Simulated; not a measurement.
# SiO2: a short molecular-dynamics run

A trajectory of SiO2, a database structure with 12 atoms that was not relaxed first: 40 steps of 3 fs under a Langevin thermostat and barostat at 600 K and 0 GPa.

Program: an electronic-structure code. Level of theory: DFT PBE, plane waves, PAW, scalar-relativistic, no spin polarisation. These are calculated values, not measurements.

## Step 1: The system as given

The cell holds 12 atoms (O8Si4): a = 5.520 Å, b = 5.390 Å, c = 5.882 Å, α = 77.98°, β = 82.24°, γ = 54.58°.

Structure file:

```cif
data_structure
_symmetry_space_group_name_H-M 'P 1'
_symmetry_Int_Tables_number 1
_cell_length_a 5.5200
_cell_length_b 5.3896
_cell_length_c 5.8821
_cell_angle_alpha 77.981
_cell_angle_beta 82.235
_cell_angle_gamma 54.577
_cell_volume 139.46
loop_
_atom_site_label
_atom_site_type_symbol
_atom_site_fract_x
_atom_site_fract_y
_atom_site_fract_z
_atom_site_occupancy
Si1 Si 0.63119 0.15529 0.92211 1
Si2 Si 0.74028 0.53694 0.09612 1
Si3 Si 0.07709 0.98438 0.51099 1
Si4 Si 0.67431 0.80691 0.61642 1
O1 O 0.62734 0.88862 0.11558 1
O2 O 0.93048 0.81599 0.44260 1
O3 O 0.95278 0.06157 0.78337 1
O4 O 0.44530 0.75325 0.51403 1
O5 O 0.97640 0.28860 0.30715 1
O6 O 0.46678 0.14977 0.71234 1
O7 O 0.87702 0.52473 0.83219 1
O8 O 0.49365 0.46743 0.04826 1
```

## Step 2: The run

input.yaml

```yaml
crystal:
  lattice:
    - [5.52004238, 0.0, 0.0]
    - [3.12389947, 4.39195491, 0.0]
    - [0.79470789, 0.9378351, 5.75225577]
  atoms:
    - { symbol: Si, position: [0.63119, 0.15529, 0.92211] }
    - { symbol: Si, position: [0.74028, 0.53694, 0.09612] }
    - { symbol: Si, position: [0.07709, 0.98438, 0.51099] }
    - { symbol: Si, position: [0.67431, 0.80691, 0.61642] }
    - { symbol: O, position: [0.62734, 0.88862, 0.11558] }
    - { symbol: O, position: [0.93048, 0.81599, 0.4426] }
    - { symbol: O, position: [0.95278, 0.06157, 0.78337] }
    - { symbol: O, position: [0.4453, 0.75325, 0.51403] }
    - { symbol: O, position: [0.9764, 0.2886, 0.30715] }
    - { symbol: O, position: [0.46678, 0.14977, 0.71234] }
    - { symbol: O, position: [0.87702, 0.52473, 0.83219] }
    - { symbol: O, position: [0.49365, 0.46743, 0.04826] }
kpoints:
  mp_grid: { grid: [3, 3, 3] }
magnetization:
  spin_polarized: false
scf:
  occupations: { method: fermi_dirac, width: 0.1 }
hamiltonian:
  pseudopotentials: { kind: paw }
  xc: pbe
basis:
  ecutwfc: 420
md:
  timestep: 3.0
  n_steps: 40
  ensemble: npt_langevin
  temperature: 600.0
  initial_velocities: maxwell_boltzmann
  seed: 882205
  pressure: 0.0
```

Command:

```bash
$ dft run input.yaml --threads 2 --pin off --max-ram 2560MiB --backend cpu --events-out ev --progress --plain --runs-dir out
```

Log, shortened:

```text
Warning: md: disabling space-group detection — thermal motion breaks the input geometry's symmetry, so no spatial operation reduces the k-mesh or symmetrises the density; time reversal is kept, so that k and −k are solved as one point where they differ and the mesh holds both, and exact [...]
Warning: RAYON_NUM_THREADS=2 ignored (pool sized by the plan → 2); use --threads N
[...]
Pseudopotentials: kind: paw
Pseudopotential: Si, paw, valence charge 4, recommended cutoff 420 eV (normal), Si.paw
Pseudopotential: O, paw, valence charge 6, recommended cutoff 420 eV (normal), O.paw
Functional definition: PBE
[...]
Crystal: 12 atoms, lattice volume = 139.456 Å³
Basis set: ecut = 420 eV (smoothed over ±3.0 %; plane waves to 437.0 eV, density to 1747.9 eV), 2887 PW (Γ), exchange–correlation on 80×80×90 points (8 copies of the dense FFT grid, shifted against one another)
Bands: 44, of which v1, the nominal top of the filled ones, is band 32 counted from 1 (31 counted from 0)
Symmetry: 1 space group operations
k-points: 14 of 27 (time reversal used)
[...]
SCF iter   1: F=—  HF=-7092.925623 eV  |F-HF|=—  |Δ(HF+E_count)|=         —  Δρ=2.39e-3  dr2=4.43e-3  ethr=1.77e-3  ⟨swp⟩=6.3  Hψ=3110  notcnv=0  defer=12
[...]
md step     0: t =     0.00 fs  T =   550.0 K  F+E_penalty+E_count = -7092.92918478 eV  E_kin = 0.853116 eV  conserved = -7092.33137031 eV  P_inst = 0.2207 GPa  V = 139.4564 Å³  selection 1  (8 SCF iters)
[...]
md step     3: t =     9.00 fs  T =   341.1 K  F+E_penalty+E_count = -7092.59686330 eV  E_kin = 0.529115 eV  conserved = -7092.31446604 eV  P_inst = -0.1632 GPa  V = 139.3600 Å³  selection 1  (8 SCF iters)
md step     4: t =    12.00 fs  T =   364.9 K  F+E_penalty+E_count = -7092.60353756 eV  E_kin = 0.565943 eV  conserved = -7092.31495528 eV  P_inst = -0.1047 GPa  V = 139.3040 Å³  selection 1  (8 SCF iters)
```

## Step 3: The output, continued

The log, continued, shortened:

```text
md step     5: t =    15.00 fs  T =   410.1 K  F+E_penalty+E_count = -7092.70575845 eV  E_kin = 0.636069 eV  conserved = -7092.32089828 eV  P_inst = -0.2034 GPa  V = 139.2609 Å³  selection 1  (7 SCF iters)
[...]
md step    14: t =    42.00 fs  T =   491.2 K  F+E_penalty+E_count = -7092.67141065 eV  E_kin = 0.761976 eV  conserved = -7092.32321646 eV  P_inst = 6.1044 GPa  V = 139.4378 Å³  selection 1  (7 SCF iters)
[...]
md step    23: t =    69.00 fs  T =   518.0 K  F+E_penalty+E_count = -7092.58207444 eV  E_kin = 0.803545 eV  conserved = -7092.32701125 eV  P_inst = -2.6486 GPa  V = 141.8050 Å³  selection 1  (7 SCF iters)
[...]
md step    32: t =    96.00 fs  T =   663.4 K  F+E_penalty+E_count = -7092.88739051 eV  E_kin = 1.029042 eV  conserved = -7092.33223014 eV  P_inst = 1.4125 GPa  V = 144.4031 Å³  selection 1  (7 SCF iters)
[...]
  atom   4  Si     1.22886846     1.05954533     1.24410797
  atom   5  O     -0.61320498    -2.18030130    -0.60586470
  atom   6  O      0.06418502    -1.29745640    -1.50553105
  atom   7  O     -1.56242152    -0.51977799    -0.14848240
  atom   8  O     -2.31648862    -0.01228296    -0.06130586
[...]
--- Stress (GPa, compression-positive) ---
        2.309535       1.780085      -0.869959
        1.780083      -0.975399       2.640557
       -0.869958       2.640560       0.317933
  P = ⅓ Tr σ = 0.5507 GPa (5.507 kbar)
--- MD trajectory: 40 steps, t = 0.0 → 120.0 fs ---
  final state: T = 598.3 K   F+E_penalty+E_count = -7092.61387137 eV   E_kin = 0.927982 eV
  conserved energy: peak-to-peak 2.545e-2 eV (2.121e-3 eV/atom) over 120.0 fs
  cell: V = 147.5815 Å³ at the end; means of 41 rows, the approach among them: V = 141.7853 Å³, P_inst = 1.1382 GPa
  mean static stress (GPa): xx -0.9028  yy 3.0045  zz -0.3998  yz 3.8783  xz -0.2896  xy 1.2579
  the result is of one more SCF, on plane waves selected at the last cell: its energy does not rank with the rows'
```

Wall time 2 min (2 threads of Arm Neoverse V2, shared host); peak memory 0.45 GiB.

## Step 4: Frames and traces

The trajectory, every 3 steps (energies from step 0); msd is the mean square displacement from the start, the centre of mass held:

```
time (fs)  T (K)  potential energy change (meV/atom)  conserved energy change (meV/atom)  volume (Å³/atom)  pressure (GPa)  msd O (Å²)  msd Si (Å²)
      0.0    550                                 0.0                                0.00             11.62             0.2       0.000        0.000
      9.0    341                                27.7                                1.41             11.61            -0.2       0.006        0.002
     18.0    496                                 9.9                                0.21             11.60            -0.1       0.017        0.003
     27.0    390                                11.8                                1.21             11.61             2.0       0.031        0.004
     36.0    554                                 5.7                                0.53             11.61             4.2       0.048        0.010
     45.0    372                                31.3                                1.23             11.63             6.5       0.062        0.026
     54.0    432                                33.7                                0.58             11.69             3.8       0.074        0.031
     63.0    481                                25.9                                0.66             11.77            -0.5       0.070        0.029
     72.0    461                                34.3                                0.43             11.84            -3.2       0.056        0.030
     81.0    366                                41.2                                0.89             11.90            -3.0       0.041        0.026
     90.0    656                                -1.9                               -0.17             11.98            -1.5       0.031        0.015
     99.0    580                                16.5                                0.68             12.06             2.6       0.028        0.007
    108.0    588                                17.6                               -0.71             12.15             2.7       0.026        0.007
    117.0    510                                35.7                                0.14             12.26             2.1       0.028        0.011
    120.0    598                                26.3                               -0.58             12.30             1.2       0.030        0.013
```

time (fs), T (K) and a bar:
```
      0.0        550 ##################
      6.0        369 ##
      9.0        341 
     15.0        410 ######
     21.0        440 #########
     27.0        390 ####
     30.0        484 #############
     36.0        554 ###################
     42.0        491 #############
     48.0        361 ##
     51.0        378 ###
     57.0        491 #############
     63.0        481 ############
     69.0        518 ################
     72.0        461 ###########
     78.0        364 ##
     84.0        422 #######
     90.0        656 ############################
     93.0        681 ##############################
     99.0        580 #####################
    105.0        587 ######################
    111.0        600 #######################
    114.0        496 ##############
    120.0        598 #######################
```

## Step 5: Frames from the trajectory

Extended XYZ, with forces in eV/Å:

```xyz
12
Lattice="5.517 0.000 0.000 3.122 4.390 0.000 0.794 0.937 5.750" Properties=species:S:1:pos:R:3:forces:R:3 pbc="T T T" time_fs=15.0 T=410 dE=0.2234
Si    4.729    1.496    5.265   -0.967    0.611    0.239
Si    5.858    2.449    0.539   -0.799    0.073    1.030
Si    3.910    4.817    2.949    0.685   -0.324    0.102
Si    6.764    4.121    3.610   -0.665    0.892   -2.479
O     6.131    4.065    0.587    0.947   -0.235    1.351
O     8.052    4.011    2.545    0.051    0.357    0.280
O     6.158    1.001    4.511   -1.609   -0.490    0.240
O     5.238    3.765    3.017   -0.365    1.104    0.328
O     6.530    1.661    1.851   -0.397   -0.351   -0.772
O     3.535    1.315    4.095    1.279    0.112   -0.635
O     7.233    3.149    4.784    0.769   -0.609    0.645
O     4.220    2.013    0.324    1.071   -1.139   -0.327
12
Lattice="5.519 0.000 0.000 3.123 4.391 0.000 0.795 0.938 5.751" Properties=species:S:1:pos:R:3:forces:R:3 pbc="T T T" time_fs=30.0 T=484 dE=0.1097
Si    4.714    1.465    5.265   -2.202   -1.298    0.017
Si    5.829    2.448    0.596    1.451   -0.263   -1.360
Si    3.976    4.859    2.987   -2.291    0.880   -0.005
Si    6.769    4.138    3.571    2.385   -0.568   -0.023
O     6.066    4.060    0.653    0.858    0.627    0.006
O     8.119    4.054    2.563   -0.452   -0.149   -0.092
O     6.088    0.984    4.539    0.357   -0.514   -0.189
O     5.231    3.882    3.098    0.972   -1.113   -0.107
O     6.529    1.694    1.870    0.094   -0.396    0.341
O     3.606    1.333    3.994    0.845    0.524    0.868
O     7.373    3.153    4.835   -1.389    1.167   -0.170
O     4.342    1.835    0.330   -0.628    1.102    0.713
12
Lattice="5.521 0.000 0.000 3.124 4.393 0.000 0.795 0.938 5.753" Properties=species:S:1:pos:R:3:forces:R:3 pbc="T T T" time_fs=45.0 T=372 dE=0.3760
Si    4.600    1.354    5.307    2.170    2.612    0.535
Si    5.906    2.397    0.548   -0.802   -0.467    1.189
Si    3.946    4.946    3.027    1.615   -2.292    0.086
Si    6.895    4.156    3.563   -1.487    0.573   -0.838
O     6.076    4.046    0.695   -0.424   -1.095    0.757
O     8.180    4.061    2.568   -0.545   -0.702   -0.875
O     6.008    0.941    4.538    0.786   -0.097    1.330
O     5.301    3.919    3.204   -0.093    0.413   -0.421
O     6.559    1.667    1.895    0.409    1.237   -1.197
O     3.701    1.417    3.970   -0.770   -0.850   -0.073
O     7.396    3.220    4.844    0.161   -0.057   -0.865
O     4.445    1.704    0.366   -1.021    0.724    0.371
12
Lattice="5.539 0.000 0.000 3.135 4.407 0.000 0.797 0.941 5.772" Properties=species:S:1:pos:R:3:forces:R:3 pbc="T T T" time_fs=60.0 T=532 dE=0.3377
Si    4.619    1.410    5.388    0.883   -1.221    0.026
Si    5.956    2.354    0.508   -0.910   -0.651   -0.127
Si    4.016    4.908    3.054   -0.199   -0.835   -0.576
Si    6.955    4.249    3.534   -0.195   -1.306   -0.714
O     6.101    3.947    0.772    0.537    1.755   -1.034
O     8.238    3.962    2.493    0.215    1.573    0.849
O     6.048    0.865    4.634    0.097    0.250   -0.398
O     5.358    3.949    3.301   -0.370    0.236   -0.977
O     6.618    1.679    1.828    0.385   -1.544    1.552
O     3.708    1.415    4.026    0.076    0.258    0.314
O     7.457    3.260    4.784   -0.853   -0.449    0.385
O     4.421    1.696    0.415    0.334    1.933    0.702
12
Lattice="5.558 0.000 0.000 3.145 4.422 0.000 0.800 0.944 5.792" Properties=species:S:1:pos:R:3:forces:R:3 pbc="T T T" time_fs=75.0 T=465 dE=0.4854
Si    4.734    1.440    5.475    0.076   -0.835   -0.527
Si    5.960    2.296    0.498    1.838    1.508    1.112
Si    4.052    4.845    3.070   -0.401    0.499    1.075
Si    6.984    4.264    3.485   -0.200   -0.476    2.854
O     6.166    3.966    0.715    0.801   -0.325    0.630
O     8.293    3.976    2.551   -0.203    0.657   -0.157
O     6.140    0.809    4.707   -0.784    0.850   -0.221
O     5.403    3.984    3.269    0.233   -0.939   -0.865
O     6.666    1.565    1.919   -0.477    1.003   -1.666
O     3.682    1.392    4.187    1.343   -0.476   -0.902
O     7.477    3.202    4.795   -1.490    0.107   -0.095
O     4.389    1.875    0.550   -0.734   -1.572   -1.238
12
Lattice="5.577 0.000 0.000 3.156 4.437 0.000 0.803 0.947 5.811" Properties=species:S:1:pos:R:3:forces:R:3 pbc="T T T" time_fs=90.0 T=656 dE=-0.0232
Si    4.837    1.435    5.533   -1.583   -0.439   -0.821
Si    6.013    2.323    0.570   -0.558    1.336    0.358
Si    4.048    4.846    3.114    1.325    0.479   -0.763
Si    7.014    4.221    3.609   -1.616    0.325    0.449
O     6.248    3.980    0.707    0.838   -0.866    0.772
O     8.306    4.041    2.605   -0.786   -0.260   -0.016
O     6.138    0.843    4.682    0.831    0.046    0.322
O     5.430    3.933    3.122    0.252    0.482    0.525
O     6.661    1.541    1.860    0.192   -0.100    0.402
O     3.779    1.339    4.229    0.312   -0.047   -0.555
O     7.365    3.155    4.826   -0.266   -0.404    0.371
O     4.372    1.861    0.578    1.060   -0.550   -1.043
12
Lattice="5.599 0.000 0.000 3.168 4.455 0.000 0.806 0.951 5.834" Properties=species:S:1:pos:R:3:forces:R:3 pbc="T T T" time_fs=105.0 T=587 dE=0.1891
Si    4.852    1.402    5.534    1.261   -0.395   -1.095
Si    6.058    2.428    0.652   -1.219   -3.298   -0.058
Si    4.122    4.875    3.124   -2.097   -0.230   -0.833
Si    6.959    4.193    3.721    0.638   -0.059   -1.613
O     6.402    3.955    0.769    0.749    1.833    0.318
O     8.247    4.115    2.683    1.172   -0.133    0.452
O     6.256    0.924    4.672    0.097   -0.863    0.278
O     5.478    3.935    3.005   -0.314    0.418    1.440
O     6.694    1.508    1.856    0.374    0.415    0.331
O     3.866    1.293    4.233   -1.203    0.847    0.325
O     7.269    3.141    4.916    0.974    0.301   -0.355
O     4.512    1.770    0.473   -0.433    1.164    0.811
12
Lattice="5.625 0.000 0.000 3.183 4.476 0.000 0.810 0.956 5.862" Properties=species:S:1:pos:R:3:forces:R:3 pbc="T T T" time_fs=120.0 T=598 dE=0.3153
Si    4.933    1.339    5.469    1.379    0.578    0.785
Si    6.052    2.377    0.660    2.416    1.585    0.121
Si    4.047    4.901    3.079    1.970    0.368    1.497
Si    6.921    4.189    3.708    1.229    1.060    1.244
O     6.604    4.033    0.856   -0.613   -2.180   -0.606
O     8.277    4.195    2.820    0.064   -1.297   -1.506
O     6.410    0.925    4.685   -1.562   -0.520   -0.149
O     5.481    3.969    3.076   -2.316   -0.012   -0.061
O     6.788    1.561    1.926   -0.511    0.447   -0.643
O     3.810    1.304    4.290   -0.221   -0.158   -0.097
O     7.350    3.194    4.955    0.557    0.713   -0.642
O     4.601    1.764    0.450   -2.392   -0.583    0.056
```

## Step 6: Results

```
                              quantity                          value
                                length               40 steps of 3 fs
      temperature, first and last step                  550 and 598 K
              temperature, second half  mean 531 K, from 364 to 681 K
         potential energy, second half    +24 meV/atom from the start
largest change of the conserved energy                  1.41 meV/atom
           volume, first and last step        11.62 and 12.30 Å³/atom
 mean square displacement, second half           O 0.040, Si 0.018 Å²
```

Against a set 600 K the second half averages 531 K with a spread of 86 K (in equilibrium 12 atoms would scatter by about 141 K, over a far longer run). The conserved energy strays from its start by at most 1.41 meV/atom, 2.2 % of the mean kinetic energy, fair for a step of 3 fs. No atom gets farther than 0.45 Å from its start, with the drift of the whole removed, against a typical distance of 1.6 Å between sites at the start. The volume changes by +5.8 % from first to last step, and is still moving at the end, so it is no equilibrium value. 120 fs on 12 atoms is far too short and small for converged averages. The k-mesh is coarse.
